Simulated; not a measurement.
Crystal: LuAs.

```
Lu As
1.0
     0.00000    2.83819    2.83819
     2.83819    0.00000    2.83819
     2.83819    2.83819    0.00000
Lu As
1 1
Direct
  0.50000 0.50000 0.50000
  0.00000 0.00000 0.00000
```

The cell is a database's computed one.

Program: an electronic-structure code. Alike in all runs: task band structure; potentials or basis built-in PAW; cell as given; smearing fermi-dirac 0.05 eV. Hardware: 2 threads of Arm Neoverse V1 (shared host).

Problem. Order these runs on this cell by their wall time, lowest first.
A. level BLYP; spin off; k mesh 8 × 8 × 8; cutoff (eV) 420
B. level r2SCAN; spin off; k mesh 8 × 8 × 8; cutoff (eV) 500
C. level LDA; spin SOC, no magnetisation; k mesh 6 × 6 × 6; cutoff (eV) 420

Solution. A (3 s), B (7.5 s), C (22 s).

Runs at the PBE level aren't shown here.
